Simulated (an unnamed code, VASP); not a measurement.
## One calculation of CaF2, two programs

The input INCAR:

```
PREC = Accurate ; ENCUT = 520
EDIFF = 1E-7 ; ISMEAR = -1
SIGMA = 0.05 ; LREAL = F
LASPH = T ; NELM = 100
ALGO = Normal ; ISIF = 2
LWAVE = F ; LCHARG = F
GGA = PE ; NBANDS = 19
```

File KPOINTS:

```
regular mesh
0
Gamma
  7 7 9
```

POSCAR

```
CaF2
1.0
    3.8231127094      0.0000000000      0.0000000000
    0.0000000000      3.8231127094      0.0000000000
    0.0000000000      0.0000000000      3.0821814832
Ca F
1 2
Direct
    0.0000000000      0.0000000000      0.5000000000
    0.5000000000      0.0000000000      0.0000000000
    0.0000000000      0.5000000000      0.0000000000
```

Contents of input.yaml:

```yaml
crystal:
  lattice:
    - [3.8231127094, 0.0, 0.0]
    - [0.0, 3.8231127094, 0.0]
    - [0.0, 0.0, 3.0821814832]
  atoms:
    - { symbol: Ca, position: [0.0, 0.0, 0.5] }
    - { symbol: F, position: [0.5, 0.0, 0.0] }
    - { symbol: F, position: [0.0, 0.5, 0.0] }
hamiltonian:
  xc: pbe
  pseudopotentials: { kind: paw }
kpoints:
  mp_grid: { grid: [7, 7, 9] }
scf:
  occupations: { method: fermi_dirac, width: 0.05 }
output:
  forces: true
  stress: true
  eigenvalues: true
```

Change from the starting cell: volume scaled by 1.06.

Alike in both runs: task single point; functional PBE; k mesh 7 × 7 × 9; occupations fermi-dirac, width 0.05 eV; no spin polarisation.

|  | VASP | unnamed code |
| --- | --- | --- |
| version | VASP 6.6.1 | unnamed code |
| potentials or method | VASP PAW PBE potentials, release 64 (Ca_sv, F) | unnamed-code PAW |
| plane-wave cutoff (eV) | 520 | 420 |
| valence electrons in the cell | 24 | 24 |

```csv
,VASP,unnamed code,unnamed code less VASP
gap on the k mesh at the Fermi level (eV),5.18,5.19,+0.011
least direct gap on the mesh (eV),5.68,5.69,+0.011
pressure (GPa),-3.9,-4.0,-0.08
largest component of the traceless stress (GPa),0.25,0.34,+0.097
```

With one functional, cell and mesh, what is left measures potentials, basis and numerics.

Caveats: an odd mesh through Γ misses points on the zone boundary, where band edges often lie (VASP); odd divisions of the mesh miss points on the zone boundary, where band edges often lie, so the gap on the mesh can be too wide (unnamed code); the pressure holds a Pulay correction of +0.5 GPa for the finite cutoff (unnamed code).

Cost of the runs:

|  | VASP | unnamed code |
| --- | --- | --- |
| wall time | not given | 0.95 s |
| run on | 1 core | 2 threads |
| processor | Intel Xeon Platinum 8488C (Sapphire Rapids) | Intel Xeon 6975P-C (Granite Rapids) |
| launch command | `mpirun -np 1 vasp_std > vasp.out` | `dft run input.yaml --threads 2 --pin off --max-ram 5120MiB --backend cpu --events-out ev --progress --plain --runs-dir out` |

Each time is that of a single run on a shared host, so it is rough. A run may also have computed things that aren't shown. The unnamed code was a development build.
